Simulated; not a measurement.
CrN:

```
Cr N
1.0
     0.00000    2.19986    2.19986
     2.19986    0.00000    2.19986
     2.19986    2.19986    0.00000
Cr N
1 1
Cartesian
  3.2998 3.2998 3.2998
  0.0000 0.0000 0.0000
```

The cell comes from a database or a generator and needn't be the stable form of this composition.

* Program: an electronic-structure code
* Task: relaxation of cell and atoms
* Functional: PBEsol
* Dispersion: D4
* Potentials or basis: built-in PAW
* Cutoff: 420 eV (not typed: the program's choice for these potentials)
* k mesh: 10 × 10 × 10
* Occupations: fermi-dirac, width 0.05 eV
* Spin: collinear spin, ferromagnetic start
* Starting moments: [3.0, 0.0] μB

At the start: volume 10.65 Å³/atom.

**Question.** Where does the relaxation end?

**Answer.** It ends after 12 steps and the volume is 9.96 Å³/atom (-6.4 %); space group F-43m (No. 216, to 0.05 Å); moment 1.61 μB per cell.

Step by step:
```csv
step,energy change (eV),largest force (eV/Å),volume (Å³)
1,0.0000,0.0000,21.29
2,-0.0484,0.0000,20.56
3,-0.0647,0.0000,19.88
4,-0.0641,0.0000,20.05
5,-0.0649,0.0000,19.99
6,-0.0652,0.0000,19.95
7,-0.0653,0.0000,19.92
8,-0.0653,0.0000,19.94
9,-0.0653,0.0000,19.93
10,-0.0621,0.0000,19.93
11,-0.0621,0.0000,19.93
12,-0.0621,0.0000,19.93
```

Final structure:
```
Cr N
1.0
     0.00000    2.15181    2.15181
     2.15181    0.00000    2.15181
     2.15181    2.15181    0.00000
Cr N
1 1
Direct
  0.75000 0.75000 0.75000
  0.00000 0.00000 0.00000
```

Caveat: the plane-wave basis is chosen anew once the cell has moved, so the energies of steps on either side of that aren't comparable; the pressure holds a Pulay correction of +0.5 GPa for the finite cutoff; a cell with one magnetic atom can't hold antiferromagnetic order, which such compounds often take; pairwise dispersion overbinds metals, which lowers pressure and volume; the PAW data sets come from PBE, with cores solved anew for the run's functional, which leaves a small shift of forces and pressure.

The PBEsol+D4 cell relaxation behind this (2 atoms in its input) needed 30 s on 2 threads of Arm Neoverse V2, with a peak memory of 0.31 GiB. Command: `dft run input.yaml --threads 2 --pin off --max-ram 5632MiB --backend cpu --events-out ev --progress --plain --runs-dir out`. The host was shared with other jobs. The program was a development build.
